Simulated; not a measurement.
# TaNi3 (I4/mmm): further runs

Aim: see how the results for TaNi3 move with the level of theory and the settings. Levels: PBEsol, LDA. Tasks: phonons, elastic constants, single point, equation of state.

Program: an electronic-structure code. These are calculated values, not measurements. Logs are shortened: lines on timing, memory, paths and dates and some standing lists are left out, and cuts for length are marked.

## Step 1: The crystal as given

The structure is tetragonal, space group I4/mmm (No. 139). The conventional cell has a = 3.627 Å, b = 3.627 Å, c = 7.455 Å, α = 90.00°, β = 90.00°, γ = 90.00°. Ta (site symmetry 4/mmm) has 12 Ni at 2.56 to 2.60 Å as nearest neighbours. Ni (site symmetry 4/mmm) is surrounded by 4 Ta at 2.56 Å and 8 Ni at 2.60 Å. Around Ni (site symmetry -4m2) lie 8 Ni at 2.56 to 2.60 Å and 4 Ta at 2.60 Å.

## Step 2: Phonons, PBEsol, collinear spin, ferromagnetic start

Input file input.yaml:

```yaml
crystal:
  lattice:
    - [-1.8135, 1.8135, 3.7275]
    - [1.8135, -1.8135, 3.7275]
    - [1.8135, 1.8135, -3.7275]
  atoms:
    - { symbol: Ta, position: [0.0, 0.0, 0.0] }
    - { symbol: Ni, position: [0.5, 0.5, 0.0], spin: 1.0 }
    - { symbol: Ni, position: [0.25, 0.75, 0.5], spin: 1.0 }
    - { symbol: Ni, position: [0.75, 0.25, 0.5], spin: 1.0 }
hamiltonian:
  xc: pbesol
  pseudopotentials: { kind: paw }
magnetization:
  spin_polarized: true
kpoints:
  mp_grid: { grid: [10, 10, 10] }
scf:
  occupations: { method: fermi_dirac, width: 0.05 }
phonons:
  method: dfpt
```

Potentials or basis: built-in PAW.

Launch:

```sh
dft run input.yaml --threads 2 --pin off --max-ram 5632MiB --backend cpu --events-out ev --progress --plain --runs-dir out
```

The program printed:

```text
Warning: RAYON_NUM_THREADS=2 ignored (pool sized by the plan → 2); use --threads N
zone centre: on kpoints.mp_grid the ground state, and the responses unless they are solved on pairs of k-points, stand on 171 of the mesh's 1000 k-points, reduced under 4 symmetry operations, with k and −k counted as one. Each operation leaves every solved displacement unchanged or reverses it
Engine: dft, aarch64-unknown-linux-gnu
Pseudopotentials: kind: paw
Pseudopotential: Ta, paw, valence charge 13, recommended cutoff 420 eV (normal), Ta.paw
Pseudopotential: Ni, paw, valence charge 18, recommended cutoff 420 eV (normal), Ni.paw
Functional definition: PBEsol
  exchange = pbesol_x
  correlation = pbesol_c
Crystal: 4 atoms, lattice volume = 49.036 Å³
Basis set: ecut = 420 eV, 977 PW (Γ), exchange–correlation on 64×64×64 points (8 copies of the dense FFT grid, shifted against one another)
Bands: 42, of which v1, the nominal top of the filled ones, is band 34 counted from 1 (33 counted from 0)
Symmetry: 16 space group operations
Space group: I4/mmm (ITA 139), of the structure as read, at distance tolerance 3.7e-5 Å
Magnetic group: BNS 139.531 (UNI 1191), of the structure as read, at distance tolerance 3.7e-5 Å
k-points: 102 of 1000
Non-local potential: Ta, projectors of the file, l = 0: 3, l = 1: 2, l = 2: 2, l = 3: 1
Non-local potential: Ni, projectors of the file, l = 0: 3, l = 1: 2, l = 2: 3, l = 3: 1
PAW form: soft (Blöchl's): semilocal exchange-correlation on the pseudo side does not see the compensation charge
PAW frozen core: Ta, regenerated for the run's functional, and the local potential with it (the file was generated under x = pbe(κ = 0.804, μ = 0.2195149727645171), c = pbe(β = 0.06672455060314922))
PAW frozen core: Ni, regenerated for the run's functional, and the local potential with it (the file was generated under x = pbe(κ = 0.804, μ = 0.2195149727645171), c = pbe(β = 0.06672455060314922))
PAW one-centre angular grid: Ta, 590 points (default); XC on 64 Gauss nodes
PAW one-centre angular grid: Ni, 590 points (default); XC on 64 Gauss nodes
Initial density: superposition of atomic densities (chi_scale 0.1, normalization cell)
Starting moments: Σ|m| = 3 μB on 3 of 4 sites
Initial wavefunctions: pseudopotential atomic-orbital guess
Functional: x = pbesol(κ = 0.804, μ = 0.12345679012345678), c = pbesol(β = 0.046)
SCF 1 converged in 12 iterations: F = -27222.948711 eV  dr2 = 5.49e-8
Bands: 41, of which v1, the nominal top of the filled ones, is band 34 counted from 1 (33 counted from 0)
k-points: 171 of 1000 (irreducible under 4 space group operations, time reversal used)
Initial density: read from a saved state, or passed on in memory by an earlier SCF of this step, an earlier step, the calling program or the single point that the run made first
Stability of the state it starts from, as read at its close in the collinear treatment: not read negative (Ritz values of 1 − χ₀K, real part plus size of imaginary part, from 0.81 to 1.1, by its mixing steps under the symmetry group of the SCF that read it); its run was given moments
iter 1 solved again at ethr=9.46e-8 eV; its pass at ethr=3.10e-3 eV (dr2=6.34e-5 eV) is discarded
SCF iter   1: F=—  HF=-27222.948711 eV  |F-HF|=—  |Δ(HF+E_count)|=         —  Δρ=6.49e-6 (↑6.49e-6 ↓6.49e-6)  dr2=6.35e-8  dr2_m=0.00e0  M=0.000 μB ∫|m|=0.000 μB  β_m=0.30  ethr=9.46e-8  ⟨swp⟩=3.1  Hψ=43071  notcnv=0
preconditioner: auto → Kerker (q_TF=auto, 2.874 Å⁻¹)  [metal: Δε(μ)=0.029 eV  Ē_g=6.241 eV  σ=0.050 eV  W_gap=0.14  n_scr=14 (ndim 8)  ℏωp=31.4 eV  f_vac=0.000  D(μ)=1.34/eV (n_scr^D=10)]
spin=Collinear: Kerker preconditioning applied to the charge; magnetization (m = ρ↑ − ρ↓) channel mixes plain (no charge-response kernel on spin).
SCF iter   2: F=—  HF=-27222.948711 eV  |F-HF|=—  |Δ(HF+E_count)|=   4.81e-7  Δρ=6.18e-6 (↑6.18e-6 ↓6.18e-6)  dr2=5.10e-8  dr2_m=0.00e0  M=0.000 μB ∫|m|=0.000 μB  β_m=0.23  ethr=9.48e-11  ⟨swp⟩=2.4  Hψ=13264  notcnv=0
SCF iter   3: F=—  HF=-27222.948711 eV  |F-HF|=—  |Δ(HF+E_count)|=   4.15e-9  Δρ=9.72e-7 (↑9.72e-7 ↓9.72e-7)  dr2=1.35e-9  dr2_m=0.00e0  M=0.000 μB ∫|m|=0.000 μB  β_m=0.21  ethr=7.61e-11  ⟨swp⟩=1.4  Hψ=7106  notcnv=0
SCF iter   4: F=—  HF=-27222.948711 eV  |F-HF|=—  |Δ(HF+E_count)|=  1.27e-10  Δρ=4.50e-7 (↑4.50e-7 ↓4.50e-7)  dr2=3.39e-10  dr2_m=0.00e0  M=0.000 μB ∫|m|=0.000 μB  β_m=0.51  ethr=2.02e-12  ⟨swp⟩=1.4  Hψ=7699  notcnv=0
SCF iter   5: F=—  HF=-27222.948711 eV  |F-HF|=—  |Δ(HF+E_count)|=  6.18e-11  Δρ=5.75e-7 (↑5.75e-7 ↓5.75e-7)  dr2=4.42e-10  dr2_m=0.00e0  M=0.000 μB ∫|m|=0.000 μB  β_m=0.60  ethr=1.00e-12  ⟨swp⟩=2.0  Hψ=12055  notcnv=0
SCF iter   6: F=—  HF=-27222.948711 eV  |F-HF|=—  |Δ(HF+E_count)|=  4.37e-11  Δρ=3.39e-7 (↑3.39e-7 ↓3.39e-7)  dr2=1.72e-10  dr2_m=0.00e0  M=0.000 μB ∫|m|=0.000 μB  β_m=0.80  ethr=1.00e-12  ⟨swp⟩=1.0  Hψ=7013  notcnv=0
SCF iter   7: F=-27222.948711 eV  HF=-27222.948711 eV  |F-HF|=7.28e-12  |Δ(HF+E_count)|=  1.46e-11  Δρ=3.57e-8 (↑3.57e-8 ↓3.57e-8)  dr2=1.57e-12  dr2_m=0.00e0  M=0.000 μB ∫|m|=0.000 μB  ethr=1.00e-12  ⟨swp⟩=4.2  Hψ=32414  notcnv=0
SCF 2 converged in 7 iterations: F = -27222.948711 eV  dr2 = 1.57e-12
DFPT response loops at Γ: preconditioner auto → Kerker (q_TF=auto, 2.874 Å⁻¹) (partly filled bands, converged f_vac=0.000); β = 1.00, the filter's whole step (`scf.mixing.beta` (0.30) is not read by the response loops under this deck's `scf.mixing.preconditioner`; to damp them name `kerker` or `kerker_dos`, under which they read `scf.mixing.beta`, and type it under 1.00, their step now; both keys bind the ground state too); Broyden in place of MSR1
SCF converged after 7 iterations
Magnetization: 0.0000 μB (33.5000 up, 33.5000 down)
Absolute magnetization: 0.0000 μB (∫|ρ↑−ρ↓|)
Spin contamination: 0.0000 ħ² per cell (⟨S²⟩ above its minimum at these occupations)
Per-site moments (μB) at R_I (Å): [(0.0, 1.0579289718374882), (0.0, 1.0579289718374882), (0.0, 1.0579289718374882), (0.0, 1.0579289718374882)]
Free energy (F): -27222.948711 eV
Harris-Foulkes:  -27222.948711 eV  (|F-HF|=7.28e-12)
Internal energy: -27222.937100 eV  (E = F + TS)
E sigma→0 (E₀):  -27222.942905 eV
Entropy (-TS):   -0.011611 eV (-2.903 meV/atom)
Fermi energy:    19.184206 eV
--- Per-component energies (eV) ---
  E_band       = -911.880963
  E_kinetic    = 1217.110426
  E_local      = -11426.158575  (includes V_loc(G=0)·N_el)
  E_nonlocal   = 1922.748573
  E_hartree    = 4795.783773
  E_xc         = -472.109248
  E_vxc        = -534.034868  (∫ρ·V_xc dr)
  E_paw        = -13055.648995  (= ΣΔE_a)
  E_vpaw       = -1683.115797  (= ΣTr[D̂ρ^β])
  E_aug_tail   = 0.001642  (compensation charges beyond the density's cutoff)
  E_ewald      = -10205.470208
  E_core_change = 0.805513  (= ΣΔE_core)
  E_smearing   = -0.011611  (= −TS)
  E_closure    = 0.000000  (closes the sum)
  Σ components = -27222.948711   (vs F -27222.948711, Δ=0.00e0)
--- Band table (eV; the first three rows and the last of 342) ---
  k-point 0 ↑: bands = ["-83.8392", "-83.8212", "-83.8166", "-48.8864", "-44.4741", "-44.4741", "-44.4293", "-44.4043", "-44.3790", "-44.3790", "-44.3005", "-44.3005", "-44.1676", "-15.3916", "-15.3916", "-15.3882", "9.9799", "14.2665", "14.8340", "15.0518", "15.7832", "16.3964", "16.3964", "16.5210", "16.5210", "16.9517", "17.2490", "17.2490", "17.7093", "17.9592", "18.2853", "18.8595", "20.2901", "20.3084", "20.4875", "20.4875", "21.2162", "22.9090", "26.8183", "26.8183", "27.5600"]
  k-point 1 ↑: bands = ["-83.8384", "-83.8213", "-83.8174", "-48.8864", "-44.4763", "-44.4738", "-44.4278", "-44.4029", "-44.3805", "-44.3711", "-44.3086", "-44.3000", "-44.1678", "-15.4021", "-15.3979", "-15.3877", "10.2679", "14.4448", "15.0317", "15.1620", "15.8816", "16.0911", "16.3460", "16.5258", "16.6079", "17.0233", "17.1717", "17.2796", "17.7351", "17.9620", "18.2202", "18.7371", "19.3194", "20.0807", "20.3430", "20.4411", "22.0767", "22.5863", "26.7154", "26.8668", "27.2006"]
  k-point 2 ↑: bands = ["-83.8361", "-83.8217", "-83.8192", "-48.8861", "-44.4815", "-44.4733", "-44.4236", "-44.3995", "-44.3843", "-44.3502", "-44.3298", "-44.2987", "-44.1682", "-15.4263", "-15.4144", "-15.3866", "11.0872", "14.8928", "15.4029", "15.4235", "15.5835", "15.9137", "16.1670", "16.7438", "16.8560", "17.1040", "17.1652", "17.4003", "17.5834", "17.9144", "18.0552", "18.1500", "18.5919", "19.6108", "20.1837", "20.3325", "21.0005", "23.8415", "25.8842", "25.9720", "27.0051"]
  k-point 170 ↓: bands = ["-83.8318", "-83.8286", "-83.8167", "-48.8885", "-44.4799", "-44.4799", "-44.4174", "-44.4033", "-44.3715", "-44.3715", "-44.3023", "-44.3023", "-44.1770", "-15.4077", "-15.3905", "-15.3905", "12.4266", "13.2909", "13.8357", "14.7851", "15.0889", "15.0889", "15.8353", "16.1278", "17.1949", "17.7432", "17.7432", "17.7545", "18.2633", "18.2633", "18.3642", "18.4175", "18.8586", "20.8450", "21.6823", "21.7675", "21.7675", "22.1356", "22.1356", "22.7342", "29.6752"]
--- Phonons (Γ-DFPT): 6 representative perturbations + reference, on 171 of 1000 k-points (Σ response iterations 39) ---
  k mesh reduced under 4 symmetry operations, with k and −k counted as one. Each operation leaves every solved displacement unchanged or reverses it
  ASR residual: 6.579e-4 → 0.000e0 eV/Å²; symmetrization residual: 2.146e-5 eV/Å²
  ASR residual per site (eV/Å²): 3.70e-4 3.17e-4 6.58e-4 6.58e-4
  Γ frequencies (cm⁻¹): 0.00 0.00 0.00 156.55 176.91 176.91 203.95 203.95 210.87 221.42 239.49 239.49
  non-analytic LO–TO correction: not included (Born effective charges unavailable; polar crystals: no LO–TO splitting at Γ)
```

Wall time 7 min (2 threads of Arm Neoverse V2, shared host); peak memory 1.9 GiB.

Results:

* Free energy: -27222.9487 eV
* Band gap on the k mesh: none (metal or under the smearing width)
* Net moment: 0.00 μB per cell
* Absolute moment: 0.00 μB per cell
* Highest phonon frequency at Γ: 239 cm⁻¹

Phonon frequencies in cm⁻¹ (negative: imaginary):
| q point | frequencies |
| --- | --- |
| (0.000, 0.000, 0.000) | 0 0 0 157 177 177 204 204 211 221 239 239 |

Caveat: the PAW data sets come from PBE, with cores solved anew for the run's functional, which leaves a small shift of forces and pressure. Spin-orbit coupling is left out, which matters for the levels of Ta.

(Part 1 of 2 ends here.)
